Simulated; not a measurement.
Write the native input for the program that does the following.

```
Task                : relaxation of cell and atoms
Functional          : PBEsol
Dispersion          : D3(BJ)
Potentials or basis : built-in PAW
Cutoff              : 420 eV (not typed: the program's choice for these potentials)
k mesh              : 8 × 8 × 8
Occupations         : fermi-dirac, width 0.05 eV
Spin                : collinear spin, ferromagnetic start
Starting moments    : [1.0, 0.0, 0.0, 0.0] μB
```

The system is NaYbSe2.

```
Yb Se Na
1.0
     2.02840    1.17110    6.92400
    -2.02840    1.17110    6.92400
     0.00000   -2.34219    6.92400
Yb Se Na
1 2 1
Direct
  0.50000 0.50000 0.50000
  0.75762 0.75762 0.75762
  0.24238 0.24238 0.24238
  0.00000 0.00000 0.00000
```

The input as run:

input.yaml

```yaml
crystal:
  lattice:
    - [2.0284, 1.171097286, 6.924]
    - [-2.0284, 1.171097286, 6.924]
    - [0.0, -2.342194572, 6.924]
  atoms:
    - { symbol: Yb, position: [0.5, 0.5, 0.5], spin: 1.0 }
    - { symbol: Se, position: [0.75762, 0.75762, 0.75762] }
    - { symbol: Se, position: [0.24238, 0.24238, 0.24238] }
    - { symbol: Na, position: [0.0, 0.0, 0.0] }
hamiltonian:
  xc: pbesol
  pseudopotentials: { kind: paw }
  dispersion: d3bj
magnetization:
  spin_polarized: true
kpoints:
  mp_grid: { grid: [8, 8, 8] }
scf:
  occupations: { method: fermi_dirac, width: 0.05 }
output:
  forces: true
  stress: true
relax:
  f_tol: 0.01
  max_steps: 40
  cell: { stress_tol: 0.05 }
```

Potentials or basis: built-in PAW.

The run is started by

```sh
$ dft run input.yaml --threads 2 --pin off --max-ram 5632MiB --backend cpu --events-out ev --progress --plain --runs-dir out
```

Results of the run:

```yaml
Relaxed_volume: 23.05 Å³/atom
Relaxed_cell: a = 7.086 Å, b = 7.086 Å, c = 7.086 Å, α = 32.67°, β = 32.67°, γ = 32.67°
Space_group_after_relaxing_to_0.05_Å: R-3m (No. 166)
Energy_gained_by_relaxing: 14.2 meV/atom
Ionic_steps: 6
Pressure_after_relaxing: 0.0 GPa
Net_moment: 0.54 μB per cell
Absolute_moment: 0.54 μB per cell
Site_moments: Yb +0.40; Se +0.05; Na +0.00 μB
```

Caveat: the plane-wave basis is chosen anew once the cell has moved, so the energies of steps on either side of that aren't comparable; without U or exact exchange the f levels are misplaced, which can close gaps and shift moments and volumes; the PAW data sets come from PBE, with cores solved anew for the run's functional, which leaves a small shift of forces and pressure.

Run time: 110 s on 2 threads of Intel(R) Xeon(R) Platinum 8175M CPU @ 2.50GHz (Skylake/Cascade Lake), on a shared host, peak memory 0.73 GiB.
